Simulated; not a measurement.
The system is CuO.

```xyz
4
Lattice="2.3446 -1.7134 0.0000 2.3446 1.7134 0.0000 -0.8605 0.0000 5.0594" Properties=species:S:1:pos:R:3 pbc="T T T"
Cu    1.1723    0.8457    0.0000
Cu    0.7420   -0.8457    2.5297
O     2.0724   -0.2841    1.2836
O     1.6421    0.2841    3.8133
```

- Program: an electronic-structure code
- Task: relaxation of cell and atoms
- Functional: PBE
- Potentials or basis: built-in PAW
- Cutoff: 420 eV (not typed: the program's choice for these potentials)
- k mesh: 10 × 10 × 5
- Occupations: fermi-dirac, width 0.05 eV
- Spin: no spin polarisation
- Hubbard terms: Cu d U = 5.3 eV

At the start: volume 10.16 Å³/atom.

Problem. Where does the relaxation end?

Solution. It ends after 21 steps and the volume is 11.43 Å³/atom (+12.5 %); space group Cccm (No. 66, to 0.05 Å).

The path:
| step | energy change (eV) | largest force (eV/Å) | volume (Å³) |
| --- | --- | --- | --- |
| 1 | 0.0000 | 0.8375 | 40.65 |
| 2 | -0.0737 | 0.6024 | 42.14 |
| 3 | -0.1255 | 0.1440 | 43.29 |
| 4 | -0.1369 | 0.0005 | 44.25 |
| 5 | -0.1375 | 0.0012 | 44.16 |
| 6 | -0.1766 | 0.0025 | 44.16 |
| 7 | -0.1936 | 0.0087 | 45.03 |
| 8 | -0.1930 | 0.0161 | 45.43 |
| 9 | -0.1949 | 0.0006 | 45.33 |
| 10 | -0.1948 | 0.0015 | 45.34 |
| 11 | -0.2092 | 0.0031 | 45.34 |
| 12 | -0.2129 | 0.0405 | 45.57 |
| 13 | -0.2138 | 0.0008 | 45.62 |
| 14 | -0.2138 | 0.0009 | 45.66 |
| 15 | -0.2173 | 0.0014 | 45.66 |
| 16 | -0.2182 | 0.0005 | 45.71 |
| 17 | -0.2182 | 0.0015 | 45.71 |
| 18 | -0.2188 | 0.0017 | 45.71 |
| 19 | -0.2188 | 0.0072 | 45.76 |
| 20 | -0.2190 | 0.0002 | 45.73 |
| 21 | -0.2192 | 0.0001 | 45.73 |

Final structure:
```yaml
crystal:
  lattice:
    - [2.10433, -2.09219, 0.16654]
    - [2.10433, 2.09219, 0.16654]
    - [-0.41297, 0.00000, 5.16067]
  atoms:
    - { symbol: Cu, position: [0.99425, 0.49425, 0.00185] }
    - { symbol: Cu, position: [0.49425, 0.99425, 0.50185] }
    - { symbol: O, position: [0.49449, 0.49401, 0.25185] }
    - { symbol: O, position: [0.49401, 0.49449, 0.75185] }
```

Caveat: the plane-wave basis is chosen anew once the cell has moved, so the energies of steps on either side of that aren't comparable; the pressure holds a Pulay correction of +0.6 GPa for the finite cutoff; the volume moved by +12 % from the deposited cell, more than functionals usually miss; the run has no spin polarisation; U without spin polarisation on a metal has little footing.

Time and hardware: the PBE+U cell relaxation behind this (4 atoms in its input) took 3.9 min of wall time on 2 threads of Arm Neoverse V1, with a peak memory of 0.52 GiB. The command was `dft run input.yaml --threads 2 --pin off --max-ram 5632MiB --backend cpu --events-out ev --progress --plain --runs-dir out`. The host was shared, and the program was a development build.
